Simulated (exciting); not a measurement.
# ZrS2 (P-3m1) in exciting: settings compared

One crystal, ZrS2, is run at these levels: PBE, LDA; tasks: band structure.

All numbers are computed with exciting sodium; they aren't measurements. Logs are shortened: lines on timing, memory, paths and dates and some standing lists are left out, and cuts for length are marked.

**What was measured.**

“Stress-Tuned Optical Transitions in Layered 1T-MX2 (M= Hf, Zr, Sn; X= S, Se) Crystals”, 2022, arxiv:2210.12074 quotes, for a bulk crystal of ZrS2: band gap 1.68 eV (indirect).

The results are compared with them further down.

## Step 1: The crystal as given

Symmetry: P-3m1, No. 164, trigonal system. Conventional cell: a = 3.691 Å, b = 3.691 Å, c = 6.041 Å, α = 90.00°, β = 90.00°, γ = 120.00°. Zr (site symmetry -3m) has 6 S at 2.57 Å as nearest neighbours. S (site symmetry 3m) has 3 Zr at 2.57 Å as nearest neighbours.

The cell is a database's computed one.

## Step 2: Band structure, PBE

File input.xml:

```xml
<input>
  <title>ZrS2</title>
  <structure speciespath="./" tshift="false">
    <crystal scale="1">
      <basevect>6.975702040345 0.000000000000 0.000000000000</basevect>
      <basevect>-3.487851020172 6.041135176144 0.000000000000</basevect>
      <basevect>0.000000000000 0.000000000000 11.415981046673</basevect>
    </crystal>
    <species speciesfile="Zr.xml" rmt="2.3">
      <atom coord="0.000000000000 0.000000000000 0.000000000000"/>
    </species>
    <species speciesfile="S.xml" rmt="1.9">
      <atom coord="0.333333333300 0.666666666700 0.237909970000"/>
      <atom coord="0.666666666700 0.333333333300 0.762090030000"/>
    </species>
  </structure>
  <groundstate do="fromscratch" ngridk="8 8 5" rgkmax="7.5" gmaxvr="14" lmaxapw="10" lmaxmat="10" lmaxvr="8" xctype="GGA_PBE" stype="Fermi Dirac" swidth="0.00183747" nempty="16" ValenceRelativity="iora*" epsengy="1e-05" epspot="1e-05" maxscl="60" outputlevel="low"/>
  <properties>
    <bandstructure>
      <plot1d>
        <path steps="80">
          <point coord="0 0 0" label="G"/>
          <point coord="0.5 0 0" label="M"/>
          <point coord="0.3333333333 0.3333333333 0" label="K"/>
          <point coord="0 0 0" label="G"/>
          <point coord="0 0 0.5" label="A"/>
          <point coord="0.5 0 0.5" label="L"/>
          <point coord="0.3333333333 0.3333333333 0.5" label="H"/>
          <point coord="0 0 0.5" label="A" breakafter="true"/>
          <point coord="0.5 0 0.5" label="L"/>
          <point coord="0.5 0 0" label="M" breakafter="true"/>
          <point coord="0.3333333333 0.3333333333 0" label="K"/>
          <point coord="0.3333333333 0.3333333333 0.5" label="H"/>
        </path>
      </plot1d>
    </bandstructure>
    <chargedensityplot>
      <plot3d>
        <box grid="19 19 31">
          <origin coord="0 0 0"/>
          <point coord="1 0 0"/>
          <point coord="0 1 0"/>
          <point coord="0 0 1"/>
        </box>
      </plot3d>
    </chargedensityplot>
    <elfplot>
      <plot3d>
        <box grid="19 19 31">
          <origin coord="0 0 0"/>
          <point coord="1 0 0"/>
          <point coord="0 1 0"/>
          <point coord="0 0 1"/>
        </box>
      </plot3d>
    </elfplot>
    <exccplot>
      <plot3d>
        <box grid="19 19 31">
          <origin coord="0 0 0"/>
          <point coord="1 0 0"/>
          <point coord="0 1 0"/>
          <point coord="0 0 1"/>
        </box>
      </plot3d>
    </exccplot>
  </properties>
</input>
```

Potentials or basis: all-electron LAPW+lo, shipped species files, valence relativity iora*.

On the command line:

```bash
$ OMP_NUM_THREADS=1 exciting_smp
```

INFO.OUT:

```text
================================================================================
EXCITING SODIUM started
[... 10 lines left out ...]

 Lattice vectors (cartesian) :
      6.9757020403      0.0000000000      0.0000000000
     -3.4878510202      6.0411351761      0.0000000000
      0.0000000000      0.0000000000     11.4159810467

 Reciprocal lattice vectors (cartesian) :
      0.9007244390      0.5200334973     -0.0000000000
      0.0000000000      1.0400669947      0.0000000000
      0.0000000000     -0.0000000000      0.5503850507

 Unit cell volume                           :     481.0826721346
 Brillouin zone volume                      :       0.5156082890

 Species :    1 (Zr)
     parameters loaded from                 :    Zr.xml
     name                                   :    zirconium

     atomic positions (lattice) :
       1 :   0.00000000  0.00000000  0.00000000

 Species :    2 (S)
     parameters loaded from                 :    S.xml
     name                                   :    sulphur

     atomic positions (lattice) :
       1 :   0.33333333  0.66666667  0.23790997
       2 :   0.66666667  0.33333333  0.76209003

 Total number of atoms per unit cell        :       3

 Spin treatment                             :    spin-unpolarised

 Number of Bravais lattice symmetries       :      24
 Number of crystal symmetries               :      12

 k-point grid                               :       8    8    5
 Total number of k-points                   :      40
 k-point set is reduced with crystal symmetries

 R^MT_min * |G+k|_max (rgkmax)              :       7.50000000

 G-vector grid sizes                        :      32    32    54
 Total number of G-vectors                  :   22323

 Total nuclear charge                       :     -72.00000000
 Total electronic charge                    :      72.00000000

 Number of empty states                     :      16
 Total number of valence states             :      29

 Exchange-correlation type                  :      20
[... 11 lines left out ...]
* Groundstate module started                                                   *
********************************************************************************
 Output level for this task is set to low

++++++++++++++++++++++++++++++++++++++++++++++++++++++++++++++++++++++++++++++++
[... 5 lines left out ...]
+ SCF iteration number :    1                                                  +
++++++++++++++++++++++++++++++++++++++++++++++++++++++++++++++++++++++++++++++++
 Total energy                               :     -4395.65226031
 _______________________________________________________________
 Fermi energy                               :         0.16943728
 DOS at Fermi energy (states/Ha/cell)       :         0.00000010
 Electron charge: Core leakage              :         0.00104602

 Estimated fundamental gap                  :         0.07444128
        valence-band maximum at    2      0.1250  0.0000  0.0000
     conduction-band minimum at   30      0.5000  0.0000  0.4000

++++++++++++++++++++++++++++++++++++++++++++++++++++++++++++++++++++++++++++++++
+ SCF iteration number :    2                                                  +
++++++++++++++++++++++++++++++++++++++++++++++++++++++++++++++++++++++++++++++++
 Total energy                               :     -4398.78190200
 _______________________________________________________________
 Fermi energy                               :         0.17499110
 DOS at Fermi energy (states/Ha/cell)       :         0.00008544
 Electron charge: Core leakage              :         0.00106436

 Estimated fundamental gap                  :         0.04921751
        valence-band maximum at    2      0.1250  0.0000  0.0000
     conduction-band minimum at   30      0.5000  0.0000  0.4000

 RMS change in effective potential (target) :  0.661807E-01  ( 0.100000E-04)
 Absolute change in total energy   (target) :   3.12964      ( 0.100000E-04)
 Charge distance                   (target) :  0.105921E-01  ( 0.100000E-04)

++++++++++++++++++++++++++++++++++++++++++++++++++++++++++++++++++++++++++++++++
+ SCF iteration number :    3                                                  +
++++++++++++++++++++++++++++++++++++++++++++++++++++++++++++++++++++++++++++++++
 Total energy                               :     -4398.60947956
 _______________________________________________________________
 Fermi energy                               :         0.17924856
 DOS at Fermi energy (states/Ha/cell)       :         0.00058888
 Electron charge: Core leakage              :         0.00106786

 RMS change in effective potential (target) :  0.457220E-01  ( 0.100000E-04)
 Absolute change in total energy   (target) :  0.172422      ( 0.100000E-04)
 Charge distance                   (target) :  0.361680E-02  ( 0.100000E-04)

++++++++++++++++++++++++++++++++++++++++++++++++++++++++++++++++++++++++++++++++
+ SCF iteration number :    4                                                  +
++++++++++++++++++++++++++++++++++++++++++++++++++++++++++++++++++++++++++++++++
 Total energy                               :     -4399.33348713
 _______________________________________________________________
 Fermi energy                               :         0.17978165
 DOS at Fermi energy (states/Ha/cell)       :         0.00032523
 Electron charge: Core leakage              :         0.00105022

 RMS change in effective potential (target) :  0.304384E-01  ( 0.100000E-04)
 Absolute change in total energy   (target) :  0.724008      ( 0.100000E-04)
 Charge distance                   (target) :  0.478043E-02  ( 0.100000E-04)

++++++++++++++++++++++++++++++++++++++++++++++++++++++++++++++++++++++++++++++++
+ SCF iteration number :    5                                                  +
++++++++++++++++++++++++++++++++++++++++++++++++++++++++++++++++++++++++++++++++
 Total energy                               :     -4397.24396938
 _______________________________________________________________
 Fermi energy                               :         0.18544903
 DOS at Fermi energy (states/Ha/cell)       :         0.00072990
 Electron charge: Core leakage              :         0.00105998

 RMS change in effective potential (target) :  0.764488E-02  ( 0.100000E-04)
 Absolute change in total energy   (target) :   2.08952      ( 0.100000E-04)
 Charge distance                   (target) :  0.733144E-02  ( 0.100000E-04)

++++++++++++++++++++++++++++++++++++++++++++++++++++++++++++++++++++++++++++++++
+ SCF iteration number :    6                                                  +
++++++++++++++++++++++++++++++++++++++++++++++++++++++++++++++++++++++++++++++++
 Total energy                               :     -4397.95092892
 _______________________________________________________________
 Fermi energy                               :         0.18477004
 DOS at Fermi energy (states/Ha/cell)       :         0.00201040
 Electron charge: Core leakage              :         0.00106044
[... 79 lines left out ...]
 RMS change in effective potential (target) :  0.142520E-07  ( 0.100000E-04)
 Absolute change in total energy   (target) :  0.104677E-04  ( 0.100000E-04)
 Charge distance                   (target) :  0.475716E-07  ( 0.100000E-04)

++++++++++++++++++++++++++++++++++++++++++++++++++++++++++++++++++++++++++++++++
+ SCF iteration number :   13                                                  +
++++++++++++++++++++++++++++++++++++++++++++++++++++++++++++++++++++++++++++++++
 Total energy                               :     -4397.78126639
 _______________________________________________________________
 Fermi energy                               :         0.18487254
 DOS at Fermi energy (states/Ha/cell)       :         0.00143624
 Electron charge: Core leakage              :         0.00106020

 RMS change in effective potential (target) :  0.243775E-08  ( 0.100000E-04)
 Absolute change in total energy   (target) :  0.103598E-05  ( 0.100000E-04)
 Charge distance                   (target) :  0.399052E-08  ( 0.100000E-04)

++++++++++++++++++++++++++++++++++++++++++++++++++++++++++++++++++++++++++++++++
+ SCF iteration number :   14                                                  +
++++++++++++++++++++++++++++++++++++++++++++++++++++++++++++++++++++++++++++++++
 Total energy                               :     -4397.78126647
 _______________________________________________________________
 Fermi energy                               :         0.18487254
 DOS at Fermi energy (states/Ha/cell)       :         0.00143624
 Electron charge: Core leakage              :         0.00106020

 RMS change in effective potential (target) :  0.951690E-09  ( 0.100000E-04)
 Absolute change in total energy   (target) :  0.749278E-07  ( 0.100000E-04)
 Charge distance                   (target) :  0.734366E-09  ( 0.100000E-04)

++++++++++++++++++++++++++++++++++++++++++++++++++++++++++++++++++++++++++++++++
| Convergency criteria checked for the last 2 iterations                       +
| Convergence targets achieved. Performing final SCF iteration                 +
++++++++++++++++++++++++++++++++++++++++++++++++++++++++++++++++++++++++++++++++
 Total energy                               :     -4397.78126665
 _______________________________________________________________
 Fermi energy                               :         0.18487254
 DOS at Fermi energy (states/Ha/cell)       :         0.00143624
 Electron charge: Core leakage              :         0.00106020

++++++++++++++++++++++++++++++++++++++++++++++++++++++++++++++++++++++++++++++++
[... 12 lines left out ...]
| EXCITING SODIUM stopped                                                      =
================================================================================
```

It took 5.9 min on 1 thread of Arm Neoverse V1, shared host; peak memory 0.18 GiB.

What came out:

```
Free energy             : -119669.7247 eV
Band gap on the k mesh  : 1.06 eV, indirect (least direct gap 1.64 eV)
Band gap along the path : 1.03 eV, indirect (least direct gap 1.64 eV)
```

Levels at the corners of the path, in eV from the valence-band top:
```csv
point,band 9,band 10,band 11,band 12,band 13,band 14,band 15,band 16
Γ,-2.77,-0.09,-0.09,-0.05,1.59,1.59,2.43,5.01
M,-2.44,-2.34,-1.64,-1.16,1.20,3.24,3.50,5.68
K,-3.25,-1.97,-1.97,-1.41,2.20,3.19,3.19,5.00
Γ,-2.77,-0.09,-0.09,-0.05,1.59,1.59,2.43,5.01
A,-2.74,-1.56,-0.19,-0.19,1.57,1.57,2.75,5.29
L,-2.55,-2.19,-0.97,-0.79,1.03,3.24,3.50,5.30
H,-3.03,-1.84,-1.74,-1.74,2.29,2.94,2.94,5.51
A,-2.74,-1.56,-0.19,-0.19,1.57,1.57,2.75,5.29
L,-2.55,-2.19,-0.97,-0.79,1.03,3.24,3.50,5.30
M,-2.44,-2.34,-1.64,-1.16,1.20,3.24,3.50,5.68
K,-3.25,-1.97,-1.97,-1.41,2.20,3.19,3.19,5.00
H,-3.03,-1.84,-1.74,-1.74,2.29,2.94,2.94,5.51
```

[end of part 1 of 2]
